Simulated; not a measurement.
ZnCdSe2:

```xyz
4
Lattice="2.1125 1.2196 6.9168 -2.1125 1.2196 6.9168 0.0000 -2.4393 6.9168" Properties=species:S:1:pos:R:3 pbc="T T T"
Cd    0.0000    0.0000   20.7333
Se    0.0000    0.0000    7.9055
Se    0.0000    0.0000   18.0458
Zn    0.0000    0.0000   10.3793
```

The cell comes from a database or a generator and needn't be the stable form of this composition.

| Quantity | Value |
| --- | --- |
| Program | unnamed code |
| Task | single point |
| Functional | PBE |
| Potentials or basis | built-in PAW |
| Cutoff | 420 eV (not typed: the program's choice for these potentials) |
| k mesh | 7 × 7 × 7 |
| Occupations | fermi-dirac, width 0.05 eV |
| Spin | no spin polarisation |

On this cell: pressure -0.3 GPa; largest force 0.083 eV/Å; band gap on the k mesh 0.62 eV, direct.

The same run follows on a disturbed copy (atoms moved at random, drawn with an rms of 0.05 Å):

```
CELL_PARAMETERS angstrom
2.11248 1.21964 6.91684
-2.11248 1.21964 6.91684
0.00000 -2.43928 6.91684
ATOMIC_POSITIONS crystal
Cd 0.99987 0.00464 0.98944
Se 0.37506 0.38603 0.37997
Se 0.86657 0.86469 0.87631
Zn 0.49378 0.51086 0.49321
```

**Question.** What changes?

**Answer.** The energy moves by +2.3 meV/atom; pressure -0.2 GPa; largest force 0.223 eV/Å; band gap on the k mesh 0.61 eV, direct.

Forces on the atoms (eV/Å):
```
Cd  -0.054 -0.146 -0.019
Se   0.070  0.133 -0.014
Se  -0.129  0.182 -0.012
Zn   0.113 -0.169  0.045
```

Stress tensor (GPa, compression positive):
```
-0.70 -0.01 -0.02
-0.01  0.03  0.30
-0.02  0.30  0.00
```

Caveats: odd divisions of the mesh miss points on the zone boundary, where band edges often lie, so the gap on the mesh can be too wide.

A k mesh can miss the band edges.

Timing: of two timed runs behind this (PBE single point; inputs of 4 atoms), the shorter took 7.4 s of wall time and the longer 27 s, on 2 threads of Arm Neoverse V2. Launch command: `dft run input.yaml --threads 2 --pin off --max-ram 5120MiB --backend cpu --events-out ev --progress --plain --runs-dir out`. The hosts were shared, and the program was a development build.
